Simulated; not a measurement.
Calculated ³⁹K NMR of the central transition for KHO

Cell: a structure deposited in the COD, its atoms then relaxed with PBE in this cell.

Space group P2_1/c (No. 14); a = 5.9030, b = 3.9420, c = 7.9219 Å, β = 113.95°.

| site | Wyckoff | site symmetry | x | y | z |
| --- | --- | --- | --- | --- | --- |
| K | 4e | 1 | 0.2846 | 0.7452 | 0.0642 |
| H | 4e | 1 | 0.9269 | 0.8768 | 0.2335 |
| O | 4e | 1 | 0.7877 | 0.7250 | 0.2165 |

One atom of each set is listed.

All values are calculated (DFT, PBE, plane waves and PAW, scalar-relativistic, 420 eV cutoff, Γ-centred 4×6×3 k-points, Fermi–Dirac smearing 0.02 eV), not measured.

³⁹K has I = 3/2 and Q = 60.30 mb (Pyykkö 2018); at 23.5 T its Larmor frequency is ν₀ = 46.7 MHz. Only the quadrupole interaction is simulated: positions count from each site's isotropic chemical shift, and shift anisotropy, dipolar and J coupling are left out.

(1) Simulate the second-order pattern (static powder, Gaussian broadening 1 kHz) of site K (6 O at 2.72–3.11 Å).

Answers

(1) The calculation gives C_Q = -2.27 MHz and η = 0.52, so ν_Q = 1.14 MHz and the centre of gravity lies at -64.2 ppm (-3.00 kHz).

offset (kHz), height and a bar:
```
   -15.31          0 
   -14.70          2 #
   -14.09         15 ####
   -13.48         34 ##########
   -12.87         41 ############
   -12.26         42 #############
   -11.65         44 #############
   -11.04         45 ##############
   -10.43         47 ##############
    -9.82         49 ###############
    -9.21         51 ###############
    -8.60         53 ################
    -7.99         56 #################
    -7.38         59 ##################
    -6.77         64 ###################
    -6.16         69 #####################
    -5.55         78 #######################
    -4.94         92 ############################
    -4.33        100 ##############################
    -3.72         89 ###########################
    -3.11         79 ########################
    -2.50         74 ######################
    -1.89         71 #####################
    -1.28         70 #####################
    -0.67         70 #####################
    -0.06         69 #####################
     0.55         65 ###################
     1.16         61 ##################
     1.77         65 ####################
     2.38         78 #######################
     2.99         98 ##############################
     3.60         90 ###########################
     4.21         59 ##################
     4.82         46 ##############
     5.43         42 #############
     6.04         39 ############
     6.65         31 #########
     7.26         13 ####
     7.87          2 
     8.48          0
```

Timing: the run behind this (12 atoms in its input) took 30 s on one thread of Intel Xeon 6975P-C (Granite Rapids). The command was `dft run input.yaml --threads 1 --pin off --max-ram 2560MiB --backend cpu --events-out ev --progress --plain --runs-dir out`. The host was shared with other jobs. The program was a development build.
